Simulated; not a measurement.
**NaGdSe2: the effect of functional**

NaGdSe2:

```xyz
4
Lattice="2.0428 1.1794 6.7712 -2.0428 1.1794 6.7712 0.0000 -2.3588 6.7712" Properties=species:S:1:pos:R:3 pbc="T T T"
Gd    0.0000    0.0000    0.0000
Se    0.0000    0.0000    5.1895
Se    0.0000    0.0000   15.1242
Na    0.0000    0.0000   10.1569
```

The cell comes from a database or a generator and needn't be the stable form of this composition.

The cell isn't the ideal one: volume scaled by 0.94.

Alike in all runs:

| Item | Value |
| --- | --- |
| Program | unnamed code |
| Task | single point |
| Potentials or basis | built-in PAW |
| k mesh | 8 × 8 × 8 |
| Occupations | fermi-dirac, width 0.05 eV |
| Spin | collinear spin, ferromagnetic start |
| Starting moments | [7.0, 0.0, 0.0, 0.0] μB |

| functional | cutoff | gap on the mesh (eV) | pressure (GPa) | largest force (eV/Å) |
| --- | --- | --- | --- | --- |
| LDA | 420 eV (not typed: the program's choice for these potentials) | 1.22 | -0.1 | 0.04 |
| PBEsol | 420 eV (not typed: the program's choice for these potentials) | 1.37 | 1.9 | 0.13 |
| r2SCAN | 500 eV (not typed: the program's choice for these potentials) | ? | ? | ? |

Task: What does the run with functional r2SCAN give?

Result: gap on the mesh 1.81 eV; pressure 4.0 GPa; largest force 0.36 eV/Å.

Caveats: spin-orbit coupling is left out, which moves the levels of the heavy elements; a cell with one magnetic atom can't hold antiferromagnetic order, which such compounds often take; without U or exact exchange the f levels are misplaced, which can shift volumes; the PAW data sets come from PBE, with cores solved anew for the run's functional, which leaves a small shift of forces and pressure; the magnetic or orbital state may not be the lowest (some runs).

A k mesh can miss the band edges.

Wall-clock times with 4 atoms in the input: PBEsol single point, 48 s; LDA single point, 55 s; r2SCAN single point, 85 s. They ran on 2 threads of Intel Xeon at 2.5 GHz (Skylake/Cascade Lake). Launch command: `dft run input.yaml --threads 2 --pin off --max-ram 5632MiB --backend cpu --events-out ev --progress --plain --runs-dir out`. The times give a sense of scale, and aren't a controlled comparison. The hosts were shared, so the times are rough. The program was a development build.
